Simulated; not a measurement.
The system is SiO2.

```
CELL_PARAMETERS angstrom
-2.47729 2.47729 3.65567
2.47729 -2.47729 3.65567
2.47729 2.47729 -3.65567
ATOMIC_POSITIONS crystal
Si 0.75000 0.25000 0.50000
Si 0.00000 0.00000 0.00000
O 0.87500 0.02821 0.65321
O 0.77821 0.12500 0.15321
O 0.97179 0.62500 0.84679
O 0.37500 0.22179 0.34679
```

The cell comes from a database or a generator and needn't be the stable form of this composition.

Base run:

| Property | Result |
| --- | --- |
| Program | unnamed code |
| Functional | LDA |
| Potentials or basis | built-in PAW |
| Cutoff | 420 eV (not typed: the program's choice for these potentials) |
| k mesh | 8 × 8 × 8 |
| Occupations | fermi-dirac, width 0.05 eV |
| Spin | no spin polarisation |

Its results: band gap on the k mesh 5.70 eV, direct; pressure -1.5 GPa; largest force 0.094 eV/Å.

**Question.** The run is repeated on the same cell with these changes: functional from LDA to r2SCAN; cutoff from 420 eV (not typed: the program's choice for these potentials) to 500 eV (not typed: the program's choice for these potentials). What comes out?

**Answer.** Band gap on the k mesh 6.55 eV, direct; pressure 0.0 GPa; largest force 0.007 eV/Å.

r2SCAN gives the wider gap, since meta-GGAs in the generalised Kohn-Sham scheme recover part of the derivative discontinuity.

Caveats: the PAW data sets come from PBE, with cores solved anew for the run's functional, which leaves a small shift of forces and pressure.

Wall time of the runs with 6 atoms in the input: LDA band structure, 31 s; r2SCAN band structure, 37 s. They ran on one thread of Intel Xeon at 2.3 GHz. Launch command: `dft run input.yaml --threads 1 --pin off --max-ram 3584MiB --backend cpu --events-out ev --progress --plain --runs-dir out`. Each time covers all that its run computed. The hosts were shared, and the program was a development build.
